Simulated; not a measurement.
## Al₂O₃: a faulty run and its cure

The input below was meant for crystalline Al₂O₃, with r2SCAN, plane waves and PAW.

```yaml
crystal:
  lattice:
    - [1.500843248, 0.8665122532, 5.76671378]
    - [-1.500843248, 0.8665122532, 5.76671378]
    - [0.0, -1.7330245065, 5.76671378]
  atoms:
    - { symbol: Al, position: [0.80706128, 0.80706128, 0.80706128] }
    - { symbol: Al, position: [0.19349481, 0.19349481, 0.19349481] }
    - { symbol: O, position: [0.97182741, 0.97182741, 0.97182741] }
    - { symbol: O, position: [0.41787587, 0.41787587, 0.41787587] }
    - { symbol: O, position: [0.30673961, 0.30673961, 0.30673961] }
basis:
  ecutwfc: 500
kpoints:
  mp_grid: { grid: [12, 12, 12] }
hamiltonian:
  xc: r2scan
scf:
  occupations: { method: gaussian, width: 0.1 }
  max_iter: 51
output:
  forces: true
  stress: true
  eigenvalues: true
```

Command:

```bash
dft run input.yaml --threads 1 --pin off --max-ram 2560MiB --backend cpu --events-out ev --progress --plain --runs-dir out
```

The program printed (HF is the Harris–Foulkes energy, dr2 the density residual in eV):

```text
Pseudopotential: Al, paw, valence charge 3, recommended cutoff 500 eV (meta_gga)
Pseudopotential: O, paw, valence charge 6, recommended cutoff 500 eV (meta_gga)
Crystal: 5 atoms, lattice volume = 44.998 Å³
Basis set: ecut = 500 eV, 1167 PW (Γ), FFT grids on a1−a3, a2−a3, a3, exchange–correlation on 96×96×180 points (64 copies of the dense FFT grid, shifted against one another)
Bands: 17, of which v1, the nominal top of the filled ones, is band 12 counted from 1 (11 counted from 0)
Symmetry: 6 space group operations
Space group: R3m (ITA 160), of the structure as read, at distance tolerance 3.6e-5 Å
k-points: 189 of 1728 (time reversal used)
PAW frozen core: Al, regenerated for the run's functional (the file was generated under x = pbe(κ = 0.804, μ = 0.2195), c = pbe(β = 0.0667))
PAW frozen core: O, regenerated for the run's functional (the file was generated under x = pbe(κ = 0.804, μ = 0.2195), c = pbe(β = 0.0667))
Initial density: superposition of atomic densities, corrected by the library's trained network
SCF iter   1: HF=-2769.586612 eV  Δρ=2.11e-2  dr2=4.78e-1  dr2_τ=1.91e-1
SCF iter   2: HF=-2769.699431 eV  Δρ=2.10e-2  dr2=1.44e-1  dr2_τ=2.13e-2
SCF iter   3: HF=-2769.694083 eV  Δρ=8.19e-3  dr2=4.56e-2  dr2_τ=3.82e-3
SCF iter   4: HF=-2769.691451 eV  Δρ=3.95e-3  dr2=8.72e-3  dr2_τ=3.66e-4
   ...
SCF iter   8: HF=-2769.690643 eV  Δρ=5.80e-5  dr2=3.15e-6  dr2_τ=9.48e-8
SCF iter   9: HF=-2769.690643 eV  Δρ=1.92e-5  dr2=4.54e-7  dr2_τ=1.07e-8
SCF iter  10: F=-2769.690643 eV  HF=-2769.690643 eV  Δρ=4.51e-6  dr2=2.70e-8  dr2_τ=3.07e-10
SCF 1 converged in 10 iterations: F = -2769.690643 eV  dr2 = 2.70e-8
SCF converged after 10 iterations
Free energy (F): -2769.690643 eV
E sigma→0 (E₀):  -2769.679573 eV
Entropy (-TS):   -0.022141 eV (-4.428 meV/atom)
Fermi energy:    9.773441 eV
--- Forces (eV/Å), atoms counted from 1 ---
  atom   1  Al     0.00000000     0.00000000   -16.89420181
  atom   2  Al     0.00000000    -0.00000000    16.33479371
  atom   3  O      0.00000000    -0.00000000     1.03709348
  atom   4  O     -0.00000000    -0.00000000     4.49436665
  atom   5  O     -0.00000000     0.00000000    -4.97235251
--- Stress (GPa, compression-positive) ---
       83.850700       0.000000      -0.000000
        0.000000      83.850700      -0.000000
        0.000000      -0.000000      89.025073
  P = ⅓ Tr σ = 85.5755 GPa (855.755 kbar)
```

Task: The run converged, but its numbers aren't those of the intended crystal and state. Why?

Result: The fault is two atoms' positions swapped. Two unlike atoms sit on each other's sites. The cure is the atoms on their own sites.

The change to the input (which also takes the smearing and iteration limit of the reference run):

```diff
 crystal:
   atoms:
-    - { symbol: Al, position: [0.19349481, 0.19349481, 0.19349481] }
+    - { symbol: Al, position: [0.30673961, 0.30673961, 0.30673961] }
-    - { symbol: O, position: [0.30673961, 0.30673961, 0.30673961] }
+    - { symbol: O, position: [0.19349481, 0.19349481, 0.19349481] }
 scf:
-  occupations: { method: gaussian, width: 0.1 }
-  max_iter: 51
+  occupations: { method: gaussian, width: 0.02 }
```

Result of the mended run: a largest force of 0.023 eV/Å, a gap on the mesh of 5.09 eV. The faulty run's energy lay 5.02 eV per atom higher.

The mended run took 23 s on 1 thread of Intel(R) Xeon(R) 6975P-C (Granite Rapids), with other jobs on the host, peak memory 0.58 GiB.

This form isn't the usual stable structure of the compound.